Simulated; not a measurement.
Runs of the program on TiS2. The structure is trigonal, space group P-3m1 (No. 164). The conventional cell has a = 3.412 Å, b = 3.412 Å, c = 5.695 Å, α = 90.00°, β = 90.00°, γ = 120.00°. Around Ti (site symmetry -3m) lie 6 S at 2.43 Å. Around S (site symmetry 3m) lie 3 Ti at 2.43 Å.

```tsv
share of exact exchange	gap on the mesh (eV)	pressure (GPa)	largest force (eV/Å)
0.1	0.18	0.0	(d)
0.4	1.23	(b)	0.70
0.15	(a)	-0.3	0.40
0.5	1.64	-2.6	0.81
0.25	0.67	-1.0	0.53
0.2	0.50	-0.7	0.47
0.3	0.85	-1.3	0.59
0.05	none	0.3	(c)
```

Alike in all rows: task single point; level HSE06 form with a typed share of exact exchange; potentials or basis built-in PAW; no spin polarisation; cell as given; k mesh 5 × 5 × 3; cutoff (eV) 420; smearing fermi-dirac 0.05 eV; the mesh is coarse, so values aren't converged.

Problem. Estimate the missing entries.

Solution. (a) 0.33; (b) -2.0; (c) 0.22; (d) 0.32.

Caveats: all runs use coarse meshes; the PAW data sets come from PBE, with cores solved anew for the run's functional, which leaves a small shift of forces and pressure; the thresholds are loose for stress; odd divisions of the mesh miss points on the zone boundary, where band edges often lie, so the gap on the mesh can be too wide (some runs).

A k mesh can miss the band edges.

A gap of «none» marks a metal or a gap under the smearing width.

Run times: 8 timed runs behind this (inputs of 3 atoms) took 22 to 30 s of wall time each (median 25 s), on 2 threads of Intel Xeon Platinum 8259CL (Skylake/Cascade Lake). Launch command: `dft run input.yaml --threads 2 --pin off --max-ram 5632MiB --backend cpu --events-out ev --progress --plain --runs-dir out`. The hosts were shared, so the times are rough. The program was a development build.
